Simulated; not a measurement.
Crystal: NaI.

```
CELL_PARAMETERS angstrom
0.00000 3.23640 3.23640
3.23640 0.00000 3.23640
3.23640 3.23640 0.00000
ATOMIC_POSITIONS crystal
I 0.50000 0.50000 0.50000
Na 0.00000 0.00000 0.00000
```

Base run:

```yaml
Program: an electronic-structure code
Functional: PBEsol
Potentials_or_basis: all-electron LAPW, scalar-relativistic
Cutoff: 133 eV (chosen from the basis error)
Basis_error_allowed: 0.001 eV/atom
k_mesh: 7 × 7 × 7
Occupations: fermi-dirac, width 0.05 eV
Spin: no spin polarisation
```

Its results: band gap on the k mesh 3.51 eV, direct; pressure -0.5 GPa.

Problem. After a change of settings the same cell gave: band gap on the k mesh 3.64 eV, direct; pressure 0.4 GPa. Which change was it?
A. functional from PBEsol to PBE
B. functional from PBEsol to r2SCAN
C. functional from PBEsol to LDA

Solution. A.

PBE binds less tightly than PBEsol, so the same cell stands under more pressure.

Caveats: spin-orbit coupling is left out, which moves the levels of the heavy elements.

Wall times with 2 atoms in the input: LDA band structure, 6.4 s; PBEsol band structure, 6.7 s; PBE band structure, 6.8 s; r2SCAN band structure, 8.4 s. They ran on one thread of Arm Neoverse V1. Each time covers all that its run computed. The hosts were shared, and the program was a development build.
